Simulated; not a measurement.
Ga:

```
Ga
1.0
     1.38300   -4.02650    0.00000
     1.38300    4.02650    0.00000
    -0.11745    0.00000    3.32993
Ga
2
Direct
  0.13100 0.86900 0.75000
  0.86900 0.13100 0.25000
```

This isn't the form of Ga at room conditions, which is orthorhombic.

| Quantity | Value |
| --- | --- |
| Program | unnamed code |
| Task | relaxation of cell and atoms |
| Functional | RPBE |
| Dispersion | D3(BJ) |
| Potentials or basis | built-in PAW |
| Cutoff | 420 eV (not typed: the program's choice for these potentials) |
| k mesh | 10 × 10 × 8 |
| Occupations | fermi-dirac, width 0.05 eV |
| Spin | no spin polarisation |

At the start: volume 18.54 Å³/atom.

**Question.** Where does the relaxation end?

**Answer.** It ends after 9 steps and the volume is 14.98 Å³/atom (-19.2 %); space group Cmcm (No. 63, to 0.05 Å).

The path:
```csv
step,energy change (eV),largest force (eV/Å),volume (Å³)
1,0.0000,0.3016,37.09
2,-0.3066,0.1677,33.03
3,-0.4106,0.0815,30.14
4,-0.4191,0.0100,29.75
5,-0.4213,0.0110,29.98
6,-0.4229,0.0029,29.98
7,-0.4231,0.0021,29.97
8,-0.4231,0.0013,29.96
9,-0.4203,0.0012,29.96
```

Final structure:
```
CELL_PARAMETERS angstrom
1.31009 -3.90882 0.02387
1.31009 3.90882 0.02387
-0.05378 0.00000 2.92438
ATOMIC_POSITIONS crystal
Ga 0.13339 0.86661 0.75000
Ga 0.86661 0.13339 0.25000
```

Caveat: the volume moved by over 15 %; the plane-wave basis is chosen anew once the cell has moved, so the energies of steps on either side of that aren't comparable; the volume moved by -19 % from the deposited cell, more than functionals usually miss; pairwise dispersion overbinds metals, which lowers pressure and volume; the PAW data sets come from PBE, with cores solved anew for the run's functional, which leaves a small shift of forces and pressure.

Time and hardware: the RPBE+D3(BJ) cell relaxation behind this (2 atoms in its input) took 95 s on 2 threads of Intel Xeon at 2.5 GHz (Skylake/Cascade Lake), with a peak memory of 0.46 GiB. The command was `dft run input.yaml --threads 2 --pin off --max-ram 5632MiB --backend cpu --events-out ev --progress --plain --runs-dir out`. The host was shared, so the time is rough. The program was a development build.
